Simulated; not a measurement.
# PbS: the effect of functional

Crystal: PbS.

```
Pb S
1.0
     2.15410    1.24367    3.51962
    -2.15410    1.24367    3.51962
     0.00000   -2.48734    3.51962
Pb S
1 1
Direct
  0.98057 0.98057 0.98057
  0.47504 0.47504 0.47504
```

The cell is a database's computed one.

The cell isn't the ideal one: volume scaled by 1.06.

Alike in all runs:

- Program: an electronic-structure code
- Task: single point
- Potentials or basis: all-electron LAPW, scalar-relativistic
- Cutoff: 172 eV (chosen from the basis error)
- Basis error allowed: 0.001 eV/atom
- k mesh: 8 × 8 × 8
- Occupations: fermi-dirac, width 0.05 eV
- Spin: no spin polarisation

Problem. One run gave: gap on the mesh 0.90 eV; pressure -3.0 GPa; largest force 0.02 eV/Å. Which functional did it use?
A. PBEsol
B. r2SCAN
C. LDA

Solution. B.

```csv
functional,gap on the mesh (eV),pressure (GPa),largest force (eV/Å)
LDA,0.49,-6.1,0.03
PBEsol,0.53,-4.6,0.02
r2SCAN,0.90,-3.0,0.02
```

Caveats: spin-orbit coupling is left out, which as a rule narrows the gap of such compounds by several tenths of an eV.

A k mesh can miss the band edges.

Runs at the PBE level aren't shown here.

Wall-clock times with 2 atoms in the input: LDA single point, 14 s; PBEsol single point, 15 s; r2SCAN single point, 19 s. They ran on one thread of Intel Xeon Platinum 8488C (Sapphire Rapids). Each time covers all that its run computed. The hosts were shared, and the program was a development build.
